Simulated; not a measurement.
Crystal: CdAu3.

```
Au Cd
1.0
    -2.09973    2.09973    4.10806
     2.09973   -2.09973    4.10806
     2.09973    2.09973   -4.10806
Au Cd
3 1
Direct
  0.50000 0.50000 0.00000
  0.25000 0.75000 0.50000
  0.75000 0.25000 0.50000
  0.00000 0.00000 0.00000
```

The cell comes from a database or a generator and needn't be the stable form of this composition.

- Program: an electronic-structure code
- Task: single point
- Functional: PBE
- Potentials or basis: built-in PAW
- Cutoff: 420 eV (not typed: the program's choice for these potentials)
- k mesh: 9 × 9 × 9
- Occupations: fermi-dirac, width 0.05 eV
- Spin: no spin polarisation

On this cell: pressure 3.0 GPa; largest force under 0.003 eV/Å; band gap on the k mesh none (metal or under the smearing width).

The same run follows on a disturbed copy (atoms moved at random, drawn with an rms of 0.05 Å):

```xyz
4
Lattice="-2.0997 2.0997 4.1081 2.0997 -2.0997 4.1081 2.0997 2.0997 -4.1081" Properties=species:S:1:pos:R:3 pbc="T T T"
Au   -0.0527    0.0225    4.1637
Au    2.0904   -0.0567    2.0468
Au    0.0282    2.0883    2.0534
Cd    0.0471    0.0175   -0.0186
```

Question: What does the disturbed cell give?

Answer: The energy (extrapolated to zero smearing) moves by +10.8 meV/atom; pressure 3.5 GPa; largest force 0.562 eV/Å; band gap on the k mesh none (metal or under the smearing width).

Forces on the atoms (eV/Å):
```
Au   0.389 -0.155 -0.375
Au   0.139  0.335  0.175
Au  -0.192 -0.066  0.162
Cd  -0.336 -0.114  0.038
```

Stress tensor (GPa, compression positive):
```
 3.53  0.08 -0.17
 0.08  3.67  0.16
-0.17  0.16  3.45
```

Cost: of two timed runs behind this (PBE single point; inputs of 4 atoms), the shorter needed 5.7 s of wall time and the longer 33 s, on 2 threads of Intel Xeon at 2.6 GHz (Ice Lake). Launch command: `dft run input.yaml --threads 2 --pin off --max-ram 5120MiB --backend cpu --events-out ev --progress --plain --runs-dir out`. The hosts were shared, so the times are rough. The program was a development build.
